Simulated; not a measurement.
Ta$_{2}$Si: how the energy converges with the cutoff

Ta$_{2}$Si, P1, a = 5.054 Å, b = 4.996 Å, c = 5.042 Å, α, β, γ = 103.4°, 105.8°, 120.2°. The program: PBE, PAW, cutoff varied, Γ-centred 8×8×8 mesh on 6 atoms, Gaussian smearing 0.10 eV; no spin polarisation. Single points at one geometry with displaced atoms, the cutoff alone changed; ΔE is the energy at zero smearing over the run at 600 eV. The runs up to 350 eV lie under the cutoff recommended for these PAW datasets.

| cutoff (eV) | ΔE (meV/atom) |
| --- | --- |
| 200 | 898.99 |
| 250 | 107.00 |
| 300 | 17.30 |
| 350 | 5.23 |
| 420 | ? |

Q: Assume ΔE falls exponentially with the cutoff, fit y = ln ΔE against x, the cutoff in eV, to the other rows, and predict the missing value.

A: y = 6.801, 4.673, 2.851, 1.654. Means x = 275.0, y = 3.9947; Σ(Δx)² = 12500, ΣΔxΔy = -431.6; the slope is their ratio. y = 13.49 − 0.03453 x, a factor of ten per 67 eV. At 420 eV this gives ΔE = 0.36 meV/atom. The run gave 0.67, a ratio of 0.54. Between neighbouring rows the decay runs from a factor of ten per 54 eV to one per 96 eV, so one exponential is only a rough guide.

6 further runs of this set didn't finish or converge.

Cost: 6 runs of about 5.7 core-minutes in all, on Intel Xeon Processor @ 2.70GHz (shared hosts).